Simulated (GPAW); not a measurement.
# InAg3 (Pm-3m) in GPAW: further runs, part 2 of 2

GPAW 26.7.0.

### Step 4. Band structure, PBEsol, spin-orbit coupling, no magnetisation

run.py reads:

```python
import numpy as np
from ase import Atoms
from ase.dft.bandgap import bandgap
from ase.io import write
from ase.units import GPa
from gpaw import GPAW, PW, setup_paths
from gpaw.spinorbit import soc_eigenstates

setup_paths.insert(0, '.')

atoms = Atoms(['In', 'Ag', 'Ag', 'Ag'],
              cell=[[4.144, 0.0, 0.0],
                    [0.0, 4.144, 0.0],
                    [0.0, 0.0, 4.144]],
              scaled_positions=[[0.0, 0.0, 0.0],
                                [0.5, 0.5, 0.0],
                                [0.5, 0.0, 0.5],
                                [0.0, 0.5, 0.5]],
              pbc=True)

calc = GPAW(mode=PW(600),
            xc='PBEsol',
            kpts={'size': (7, 7, 7), 'gamma': True},
            occupations={'name': 'fermi-dirac', 'width': 0.05},
            nbands=53,
            convergence={'density': 1e-05, 'energy': 1e-05},
            maxiter=150,
            txt='gpaw.txt')
atoms.calc = calc
energy = atoms.get_potential_energy()
forces = atoms.get_forces()
stress = atoms.get_stress()
calc.write('gs.gpw')
write('result.traj', atoms)
print(f'Energy: {energy:.6f} eV')
print('Forces (eV/A):')
print(forces.round(4))
print('Stress (GPa):', (stress / GPa).round(3))
print('Fermi level:', round(calc.get_fermi_level(), 4), 'eV')
print(f'Gap: {bandgap(calc)[0]:.4f} eV, direct: {bandgap(calc, direct=True)[0]:.4f} eV')

path = atoms.cell.bandpath('GXMGRX,MR', npoints=60, eps=1e-4)
bs_calc = calc.fixed_density(kpts=path, symmetry='off', nbands=74,
                             convergence={'bands': 'CBM+6.0', 'eigenstates': 1e-6}, txt='bands.txt')
bs = bs_calc.band_structure()
bs.write('bs.json')
print(f'Gap on the path: {bandgap(bs_calc)[0]:.4f} eV')

soc = soc_eigenstates(bs_calc, theta=90, phi=0)
np.savetxt('soc_bands.dat', soc.eigenvalues(), fmt='%.4f')
mesh = soc_eigenstates('gs.gpw', theta=90, phi=0)
np.savetxt('soc_mesh.dat', mesh.eigenvalues(), fmt='%.4f')
print('Fermi level with spin-orbit coupling:', round(mesh.fermi_level, 4), 'eV')
```

Potentials or basis: PAW data sets generated in the run's folder for this functional, pw.

Command:

```
$ gpaw-setup -f PBEsol Ag In
$ OMP_NUM_THREADS=1 python run.py
```

gpaw.txt:

```text
__  _  _
 | _ |_)|_||  |
 |__||  | ||/\| - 26.7.0

Input parameters:
  mode=PW(ecut=600.0),
  convergence={'density': 1e-05, 'energy': 1e-05},
  kpts=MonkhorstPack(size=(7, 7, 7), gamma=True),
  maxiter=150,
  nbands=53,
  occupations=Occupations(name='fermi-dirac', width=0.05),
  xc=XC(name='PBEsol')

Diagonalizing LCAO Hamiltonian
Converting LCAO to pw mode
    .---------.
   /|         |
  / |         |
 *  |         |
 |Ag|         |
 |  .---------.
 | /  Ag     /
 |/    Ag   /
 In--------*

Atoms  # Å, Bohr magnetons
|   | symbol |        x |        y |        z |    initial magnetic moments |
|---|--------|----------|----------|----------|-----------------------------|
| 0 |     In | 0.000000 | 0.000000 | 0.000000 | ( 0.0000,  0.0000,  0.0000) |
| 1 |     Ag | 2.072000 | 2.072000 | 0.000000 | ( 0.0000,  0.0000,  0.0000) |
| 2 |     Ag | 2.072000 | 0.000000 | 2.072000 | ( 0.0000,  0.0000,  0.0000) |
| 3 |     Ag | 0.000000 | 2.072000 | 2.072000 | ( 0.0000,  0.0000,  0.0000) |

Unit cell  # Å
| periodic |        x |        y |        z |  lengths |    angles |
|----------|----------|----------|----------|----------|-----------|
|      yes | 4.144000 | 0.000000 | 0.000000 | 4.144000 | 90.000000 |
|      yes | 0.000000 | 4.144000 | 0.000000 | 4.144000 | 90.000000 |
|      yes | 0.000000 | 0.000000 | 4.144000 | 4.144000 | 90.000000 |

Number of symmetries: 48
Symmetry operations  # r_c * U_cc + t_c -> r_c
|    | kind |            matrix            |
|----|------|------------------------------|
|  0 |  E   |  1, 0, 0,  0, 1, 0,  0, 0, 1 |
|  1 |  σ   |  1, 0, 0,  0, 1, 0,  0, 0,-1 |
|  2 |  σ   |  1, 0, 0,  0, 0, 1,  0, 1, 0 |
|  3 |  C4  |  1, 0, 0,  0, 0, 1,  0,-1, 0 |
|  4 |  C4  |  1, 0, 0,  0, 0,-1,  0, 1, 0 |
|  5 |  σ   |  1, 0, 0,  0, 0,-1,  0,-1, 0 |
|  6 |  σ   |  1, 0, 0,  0,-1, 0,  0, 0, 1 |
|  7 |  C2  |  1, 0, 0,  0,-1, 0,  0, 0,-1 |
|  8 |  σ   |  0, 1, 0,  1, 0, 0,  0, 0, 1 |
|  9 |  C2  |  0, 1, 0,  1, 0, 0,  0, 0,-1 |
| 10 |  C3  |  0, 1, 0,  0, 0, 1,  1, 0, 0 |
| 11 |  S6  |  0, 1, 0,  0, 0, 1, -1, 0, 0 |
| 12 |  S6  |  0, 1, 0,  0, 0,-1,  1, 0, 0 |
| 13 |  C3  |  0, 1, 0,  0, 0,-1, -1, 0, 0 |
| 14 |  C4  |  0, 1, 0, -1, 0, 0,  0, 0, 1 |
| 15 |  S4  |  0, 1, 0, -1, 0, 0,  0, 0,-1 |
| 16 |  C3  |  0, 0, 1,  1, 0, 0,  0, 1, 0 |
| 17 |  S6  |  0, 0, 1,  1, 0, 0,  0,-1, 0 |
| 18 |  σ   |  0, 0, 1,  0, 1, 0,  1, 0, 0 |
| 19 |  C4  |  0, 0, 1,  0, 1, 0, -1, 0, 0 |
| 20 |  C2  |  0, 0, 1,  0,-1, 0,  1, 0, 0 |
| 21 |  S4  |  0, 0, 1,  0,-1, 0, -1, 0, 0 |
| 22 |  S6  |  0, 0, 1, -1, 0, 0,  0, 1, 0 |
| 23 |  C3  |  0, 0, 1, -1, 0, 0,  0,-1, 0 |
| 24 |  S6  |  0, 0,-1,  1, 0, 0,  0, 1, 0 |
| 25 |  C3  |  0, 0,-1,  1, 0, 0,  0,-1, 0 |
| 26 |  C4  |  0, 0,-1,  0, 1, 0,  1, 0, 0 |
| 27 |  σ   |  0, 0,-1,  0, 1, 0, -1, 0, 0 |
| 28 |  S4  |  0, 0,-1,  0,-1, 0,  1, 0, 0 |
| 29 |  C2  |  0, 0,-1,  0,-1, 0, -1, 0, 0 |
| 30 |  C3  |  0, 0,-1, -1, 0, 0,  0, 1, 0 |
| 31 |  S6  |  0, 0,-1, -1, 0, 0,  0,-1, 0 |
| 32 |  C4  |  0,-1, 0,  1, 0, 0,  0, 0, 1 |
| 33 |  S4  |  0,-1, 0,  1, 0, 0,  0, 0,-1 |
| 34 |  S6  |  0,-1, 0,  0, 0, 1,  1, 0, 0 |
| 35 |  C3  |  0,-1, 0,  0, 0, 1, -1, 0, 0 |
| 36 |  C3  |  0,-1, 0,  0, 0,-1,  1, 0, 0 |
| 37 |  S6  |  0,-1, 0,  0, 0,-1, -1, 0, 0 |
| 38 |  σ   |  0,-1, 0, -1, 0, 0,  0, 0, 1 |
| 39 |  C2  |  0,-1, 0, -1, 0, 0,  0, 0,-1 |
| 40 |  σ   | -1, 0, 0,  0, 1, 0,  0, 0, 1 |
| 41 |  C2  | -1, 0, 0,  0, 1, 0,  0, 0,-1 |
| 42 |  C2  | -1, 0, 0,  0, 0, 1,  0, 1, 0 |
| 43 |  S4  | -1, 0, 0,  0, 0, 1,  0,-1, 0 |
| 44 |  S4  | -1, 0, 0,  0, 0,-1,  0, 1, 0 |
| 45 |  C2  | -1, 0, 0,  0, 0,-1,  0,-1, 0 |
| 46 |  C2  | -1, 0, 0,  0,-1, 0,  0, 0, 1 |
| 47 |  i   | -1, 0, 0,  0,-1, 0,  0, 0,-1 |

BZ-sampling:
  Number of BZ points: 343
  Number of IBZ points: 20

  Monkhorst-Pack size: [7, 7, 7]
  Monkhorst-Pack shift: [0, 0, 0]

K-points  # in reciprocal-cell coordinates
|     |                                coordinates |     weight |
|-----|--------------------------------------------|------------|
|   0 | (  0.00000000,   0.00000000,   0.00000000) | 0.00291545 |
|   1 | (  0.14285714,   0.00000000,   0.00000000) | 0.01749271 |
|   2 | (  0.14285714,   0.14285714,   0.00000000) | 0.03498542 |
|   3 | (  0.14285714,   0.14285714,   0.14285714) | 0.02332362 |
|   4 | (  0.28571429,   0.00000000,   0.00000000) | 0.01749271 |
|   5 | (  0.28571429,   0.14285714,   0.00000000) | 0.06997085 |
|   6 | (  0.28571429,   0.14285714,   0.14285714) | 0.06997085 |
|   7 | (  0.28571429,   0.28571429,   0.00000000) | 0.03498542 |
|   8 | (  0.28571429,   0.28571429,   0.14285714) | 0.06997085 |
|   9 | (  0.28571429,   0.28571429,   0.28571429) | 0.02332362 |
| ... |                                            |            |
|  19 | (  0.42857143,   0.42857143,   0.42857143) | 0.02332362 |

Plane wave coefficients: 2397
Cutoff: 600.0 eV

Spin-components: 1 (collinear spins)
Bands:           53
Projectors:      24
Spin-degeneracy: 2
Datatype:        complex128

Parallelization:
  kpt:    1
  domain: 1
  band:   1

Density:
  Valence electrons: 64.0
  Components: 1
  Grid points: [24 24 24]
  Charge: 0.0  # |e|

Potential:
  Grid points: [24 24 24]

species:
  In:
    name:    Indium
    Z:       49.0
    valence: 13
    core:    36
    charge:  0.0  # [|e|]
    compensation charges:
      type: gauss
      rc: 0.36  # [Å]
      lmax: 2
    cutoffs:
      filter: 2.09  # [Å]
      core: 2.48  # [Å]
    projectors
    | kind |    occ | energy [eV] | rcut [Å] |
    |------|--------|-------------|----------|
    |   5s |  2.000 |      -8.248 |    1.185 |
    |   5p |  1.000 |      -2.521 |    1.244 |
    |   4d | 10.000 |     -18.596 |    1.148 |
    |    s |        |      18.964 |    1.185 |
    |    p |        |      24.691 |    1.244 |
    |    d |        |       8.615 |    1.148 |

    Using partial waves for In as LCAO basis

  Ag:
    name:    Silver
    Z:       47.0
    valence: 17
    core:    30
    charge:  0.0  # [|e|]
    compensation charges:
      type: gauss
      rc: 0.40  # [Å]
      lmax: 2
    cutoffs:
      filter: 2.35  # [Å]
      core: 2.19  # [Å]
    projectors
    | kind |    occ | energy [eV] | rcut [Å] |
    |------|--------|-------------|----------|
    |   5s |  1.000 |      -4.417 |    1.286 |
    |   4p |  6.000 |     -58.524 |    1.328 |
    |   5p |  0.000 |      -0.670 |    1.328 |
    |   4d | 10.000 |      -7.455 |    1.180 |
    |    s |        |      22.795 |    1.286 |
    |    d |        |      19.756 |    1.180 |

    Using partial waves for Ag as LCAO basis

Reference energy: -593489.511954  # eV

eigensolver:
  PPCG
  Converge bands: occupied
  niter=2

density mixing:
  MSR1-Mixer
  Pratt-step length: 0.05
  Maximum mixing coefficient: 0.75
  Old densities: 10
  SVD Regularization: 0.005
  Good broyden scale: 1.0
  Trust region scale: 1.0
  Backstep threshold: 4.0
  History deletion threshold: 6.0
  Fourier metric: weight=20.0, sigma=0.015

occupation numbers:
  Fermi-Dirac:
    width: 0.0500  # eV

poisson solver:
  ecut: 4800.0  # eV

xc functional:
  name: PBEsol with 2 nearest neighbor stencil

convergence criteria:
- Maximum integral of absolute [dens]ity change: 1e-05 electrons / valence electron
- Maximum [total energy] change in last 3 cyles: 1e-05 eV / valence electron
- Maximum integral of absolute [eigenst]ate change: 4e-08 eV^2 / valence electron
maximum number of iterations: 150

SCF iterations
|iter     | |      energy | eigst |  dens |
|---------|-|-------------|-------|-------|
|iter:   1| |  -14.919065 | +0.13 |       |
|iter:   2| |  -14.783232 | -2.06 | -1.31 |
|iter:   3| |  -19.353003 | -1.37 | -1.32 |
|iter:   4| |  -14.172413 | -2.11 | -1.08 |
|iter:   5| |  -13.853496 | -2.78 | -1.67 |
|iter:   6| |  -13.853393 | -4.56 | -2.82 |
|iter:   7| |  -13.853377c| -5.76 | -3.62 |
|iter:   8| |  -13.853384c| -6.74 | -4.19 |
|iter:   9| |  -13.853385c| -7.44c| -4.59 |
|iter:  10| |  -13.853385c| -8.01c| -5.23c|

Converged in 10 steps
Energy contributions relative to reference atoms: (reference = -593489.511954)

Energy contributions:
  Kinetic:           2.321814
  Coulomb:          -4.489982
  Zero:              0.715747
  External:          0.000000
  Xc:              -12.397852
  Entropy:          -0.006227
  Spinorbit:         0.000000
  ----------------------------
  Free energy:     -13.856499
  Extrapolated:    -13.853385

dipole moment: (-26.973421, -26.973421, -26.973421)  # |e|*Ang

Fermi level: 8.841
Eigenvalues  # (at kpt = [0.000, 0.000, 0.000])
| band index |      eig [eV] | occ [0-2] |
|------------|---------------|-----------|
|          0 |       -47.020 |     2.000 |
|        ... |               |           |
|         25 |         5.002 |     2.000 |
|         26 |         5.340 |     2.000 |
|         27 |         5.638 |     2.000 |
|         28 |         5.638 |     2.000 |
|         29 |         5.638 |     2.000 |
|         30 |         8.559 |     1.993 |
[... 8 lines left out ...]
|         39 |        18.187 |     0.000 |
|         40 |        18.187 |     0.000 |
|        ... |               |           |
|         52 |        31.531 |     0.000 |

No gap
No difference between direct/indirect transitions

Forces  # eV/Ang
|        x |        y |        z |
|----------|----------|----------|
|  0.00000 | -0.00000 |  0.00000 |  # In   0
| -0.00000 | -0.00000 |  0.00000 |  # Ag   1
| -0.00000 |  0.00000 | -0.00000 |  # Ag   2
|  0.00000 | -0.00000 | -0.00000 |  # Ag   3

Stress tensor  # eV/Ang^3
|         x |         y |        z |
|-----------|-----------|----------|
|  0.003536 | -0.000000 | 0.000000 |
| -0.000000 |  0.003536 | 0.000000 |
|  0.000000 |  0.000000 | 0.003536 |

# Writing to gs.gpw (mode='')
```

Results:

| Property | Result |
| --- | --- |
| Free energy | -13.8565 eV |
| Pressure | -0.6 GPa |
| Band gap along the path | none (metal or under the smearing width) |

Levels at the corners of the path, in eV from the Fermi level:
| point | band 62 | band 63 | band 64 | band 65 | band 66 | band 67 | band 68 | band 69 | band 70 | band 71 |
| --- | --- | --- | --- | --- | --- | --- | --- | --- | --- | --- |
| Γ | -0.41 | -0.23 | -0.23 | -0.23 | -0.23 | 3.11 | 3.11 | 4.83 | 4.83 | 4.83 |
| X | -3.19 | 3.09 | 3.09 | 3.43 | 3.43 | 3.46 | 3.46 | 4.17 | 4.17 | 4.49 |
| M | -2.54 | -1.64 | -1.64 | -1.63 | -1.63 | 5.59 | 5.59 | 5.62 | 5.62 | 7.03 |
| Γ | -0.41 | -0.23 | -0.23 | -0.23 | -0.23 | 3.11 | 3.11 | 4.83 | 4.83 | 4.83 |
| R | -2.35 | -2.35 | -2.35 | -0.86 | -0.86 | -0.30 | -0.30 | 1.95 | 1.95 | 2.05 |
| X | -3.19 | 3.09 | 3.09 | 3.43 | 3.43 | 3.46 | 3.46 | 4.17 | 4.17 | 4.49 |
| M | -2.54 | -1.64 | -1.64 | -1.63 | -1.63 | 5.59 | 5.59 | 5.62 | 5.62 | 7.03 |
| R | -2.35 | -2.35 | -2.35 | -0.86 | -0.86 | -0.30 | -0.30 | 1.95 | 1.95 | 2.05 |

Caveat: spin-orbit coupling was added after a scalar SCF, so levels and gaps hold it while energy, forces, pressure and moments don't; this program's spin-orbit splittings come out too wide for heavy elements.

### Step 5. The reference run

An earlier run on the cell as given: functional PBEsol; potentials or basis PAW data sets generated in the run's folder for this functional; cutoff 600 eV; basis pw; k mesh 7 × 7 × 7; occupations fermi-dirac, width 0.05 eV; no spin polarisation.

- Pressure: -0.6 GPa
- Band gap on the k mesh: none (metal or under the smearing width)

### Step 6. Overview

```csv
task,level,potentials or basis,spin,k mesh,band path,band points,spin axis theta (degrees),spin axis phi (degrees),soc after scf,pressure (GPa)
equation of state,LDA,"the program's PAW data sets (release 1.2.1) made for this functional, pw",off,5 × 5 × 5,-,-,-,-,-,-
band structure,PBEsol,"PAW data sets generated in the run's folder for this functional, pw",off,7 × 7 × 7,"GXMGRX,MR",60,-,-,-,-0.6
band structure,PBEsol,"PAW data sets generated in the run's folder for this functional, pw","SOC, no magnetisation",7 × 7 × 7,"GXMGRX,MR",60,90,0,second variation,-0.6
single point,PBEsol,"PAW data sets generated in the run's folder for this functional, pw",off,7 × 7 × 7,-,-,-,-,-,-0.6
```

Alike in all rows: cell as given; cutoff (eV) 600; smearing fermi-dirac 0.05 eV.

Caveats: spin-orbit coupling is left out, which moves the levels of the heavy elements (some runs); spin-orbit coupling was added after a scalar SCF, so levels and gaps hold it while energy, forces, pressure and moments don't (some runs); this program's spin-orbit splittings come out too wide for heavy elements (some runs).

Absolute energies hang on the potentials; compare differences alone.
